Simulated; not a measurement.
Input and output of a band-structure calculation on a 7-atom cell of ZnGa2Te4 (I-4) from a materials database (PBE). The geometry is the r2SCAN minimum.

input.yaml:
```yaml
crystal:
  lattice:
    - [-3.0085083002, 3.0085083002, 5.95073634]
    - [3.0085083002, -3.0085083002, 5.95073634]
    - [3.0085083002, 3.0085083002, -5.95073634]
  atoms:
    - { symbol: Zn, position: [0.0, 0.0, 0.0] }
    - { symbol: Ga, position: [0.5, 0.5, 0.0] }
    - { symbol: Ga, position: [0.25, 0.75, 0.5] }
    - { symbol: Te, position: [0.3975415709, 0.8943933037, 0.0268919649] }
    - { symbol: Te, position: [0.1056066963, 0.1324986612, 0.5031482672] }
    - { symbol: Te, position: [0.629350394, 0.6024584291, 0.4968517328] }
    - { symbol: Te, position: [0.8675013388, 0.370649606, 0.9731080351] }
kpoints:
  mp_grid: { grid: [6, 6, 6] }
  band_path:
    path:
      - [[0.0, 0.0, 0.0], [-2.313608841903e-18, 3.006918445753e-17, 0.5], [0.25, 0.25, 0.25], [3.857941761076e-17, 0.5, 3.209957531065e-17], [0.0, 0.0, 0.0], [0.5, 0.5, -0.5], [0.3139000238079, 0.6860999761921, -0.3139000238079]]
      - [[-0.3139000238079, 0.3139000238079, 0.3139000238079], [0.0, 0.0, 0.0]]
      - [[-2.313608841903e-18, 3.006918445753e-17, 0.5], [-0.1278000476159, 0.1278000476159, 0.5]]
      - [[0.5, 0.5, -0.1278000476159], [0.5, 0.5, -0.5]]
    npoints: 10
hamiltonian:
  xc: pbe
scf:
  occupations: { method: fermi_dirac, width: 0.02 }
  n_extra_bands: 5
output:
  forces: true
  stress: true
  eigenvalues: true
  write_density: true
  write_potential: true
  elf: true
  volumetric_format: npy
```

Run as `dft run input.yaml --threads 4 --pin off --max-ram 5529MiB --backend cpu --events-out ev --progress --plain --runs-dir out`. Wall time 25 s on 4 threads of Arm Neoverse V2, with other jobs on the host; peak host memory 1.1 GiB.

What the program printed (shortened):
```
scf.n_extra_bands = 5 over 51 filled bands (N_el = 102.0): the run solves 56 bands
Pseudopotential: Zn, paw, valence charge 12, recommended cutoff 420 eV (normal)
Pseudopotential: Ga, paw, valence charge 13, recommended cutoff 420 eV (normal)
Pseudopotential: Te, paw, valence charge 16, recommended cutoff 420 eV (normal)
Functional definition: PBE
Crystal: 7 atoms, lattice volume = 215.443 Å³
Basis set: ecut = 420 eV, 4203 PW (Γ)
Symmetry: 4 space group operations
Space group: I-4 (ITA 82)
k-points: 36 of 216 (time reversal used)
SCF 1 converged in 8 iterations: F = -38807.548852 eV  dr2 = 1.46e-8
NSCF: frozen V_eff on 94 k-points
SCF converged after 8 iterations
Free energy (F): -38807.548852 eV
Fermi energy:    7.458830 eV
--- Per-component energies (eV) ---
  E_band       = -1264.567931
  E_kinetic    = 1082.925209
  E_local      = -11934.821563
  E_nonlocal   = 222.827907
  E_hartree    = 6343.952225
  E_xc         = -770.910910
  E_vxc        = -582.219564
  E_paw        = -24456.002581
  E_vpaw       = -2741.185522
  E_ewald      = -9295.517820
--- Forces (eV/Å), atoms counted from 1 ---
  atom   1  Zn      0.00000      0.00000      0.00000
  atom   2  Ga      0.00000      0.00000      0.00000
  atom   3  Ga      0.00000      0.00000      0.00000
  atom   4  Te      0.16069      0.09928      0.10532
  atom   5  Te      0.09928    -0.16069    -0.10532
  atom   6  Te    -0.09928      0.16069    -0.10532
  atom   7  Te    -0.16069    -0.09928      0.10532
--- Stress (GPa, compression-positive) ---
        1.462559       0.000000       0.000000
        0.000000       1.462559       0.000000
        0.000000       0.000000       1.441283
  P = ⅓ Tr σ = 1.4555 GPa (14.555 kbar)
```

Levels along the path, in eV from the valence top (v1 is the last filled band, c1 the first empty one):

| point | distance (1/Å) | v2 | v1 | c1 | c2 |
| --- | --- | --- | --- | --- | --- |
| Γ | 0.00 | 0.00 | 0.00 | 1.14 | 1.75 |
| · | 0.37 | -0.86 | -0.14 | 2.01 | 2.08 |
| X | 0.74 | -0.63 | -0.45 | 1.15 | 1.45 |
| · | 0.87 | -0.64 | -0.53 | 1.43 | 1.61 |
| P | 1.00 | -0.63 | -0.60 | 1.77 | 1.78 |
| · | 1.26 | -0.83 | -0.73 | 1.94 | 2.22 |
| N | 1.52 | -1.13 | -0.62 | 2.35 | 2.61 |
| · | 1.82 | -0.55 | -0.25 | 2.05 | 2.27 |
| Γ | 2.11 | 0.00 | 0.00 | 1.14 | 1.75 |
| · | 2.37 | -0.44 | -0.44 | 1.55 | 1.78 |
| M | 2.64 | -0.94 | -0.94 | 1.22 | 1.30 |
| · | 2.83 | -1.01 | -0.85 | 1.41 | 1.75 |
| S | 3.03 | -0.84 | -0.60 | 1.70 | 2.51 |
| S₀ | 3.03 | -0.84 | -0.60 | 1.70 | 2.51 |
| · | 3.29 | -0.89 | -0.56 | 2.13 | 2.62 |
| · | 3.62 | -0.09 | -0.03 | 1.27 | 1.80 |
| Γ | 3.68 | 0.00 | 0.00 | 1.14 | 1.75 |
| X | 3.68 | -0.63 | -0.45 | 1.15 | 1.45 |
| · | 3.74 | -0.64 | -0.47 | 1.18 | 1.49 |
| · | 3.83 | -0.69 | -0.58 | 1.37 | 1.67 |
| R | 3.87 | -0.72 | -0.64 | 1.47 | 1.77 |
| G | 3.87 | -0.72 | -0.64 | 1.47 | 1.77 |
| · | 3.98 | -0.90 | -0.76 | 1.76 | 2.00 |
| · | 4.26 | -1.04 | -0.93 | 1.45 | 1.54 |
| M | 4.42 | -0.94 | -0.94 | 1.22 | 1.30 |

Planar averages along the third cell vector, from rho_z.tsv and v_z.tsv (valence density with its augmentation; electrostatic potential energy of an electron, of which only differences have a meaning):

| z (Å) | ρ (e/Å³) | v_es (eV) |
| --- | --- | --- |
| 0.00 | 1.238 | 5.32 |
| 0.29 | 1.036 | 5.20 |
| 0.44 | 0.848 | 5.08 |
| 0.73 | 0.510 | 4.98 |
| 0.88 | 0.393 | 5.09 |
| 1.17 | 0.250 | 5.74 |
| 1.32 | 0.210 | 6.25 |
| 1.61 | 0.169 | 7.26 |
| 1.90 | 0.158 | 7.63 |
| 2.05 | 0.160 | 7.49 |
| 2.34 | 0.182 | 6.88 |
| 2.49 | 0.209 | 6.62 |
| 2.78 | 0.325 | 6.53 |
| 3.07 | 0.541 | 6.97 |
| 3.22 | 0.679 | 7.30 |
| 3.51 | 0.914 | 7.82 |
| 3.66 | 0.952 | 7.89 |
| 3.95 | 0.813 | 7.60 |
| 4.10 | 0.679 | 7.30 |
| 4.39 | 0.421 | 6.70 |
| 4.68 | 0.255 | 6.50 |
| 4.83 | 0.209 | 6.62 |
| 5.12 | 0.167 | 7.21 |
| 5.27 | 0.160 | 7.49 |
| 5.56 | 0.161 | 7.56 |
| 5.85 | 0.184 | 6.79 |
| 6.00 | 0.210 | 6.25 |
| 6.29 | 0.309 | 5.34 |
| 6.44 | 0.393 | 5.09 |
| 6.73 | 0.664 | 4.99 |
| 6.88 | 0.848 | 5.08 |
| 7.17 | 1.183 | 5.29 |

PBE gives a direct gap of 1.14 eV at Γ. The lowest empty level at X lies only 14 meV higher, so the place of the conduction bottom isn't settled. The mean pressure at these positions is +1.46 GPa, compression counted positive. The largest force is 0.22 eV/Å.

Calculated for a static, non-magnetic cell.

Spin-orbit coupling is left out, which matters wherever the heavy atoms make up the band edges.
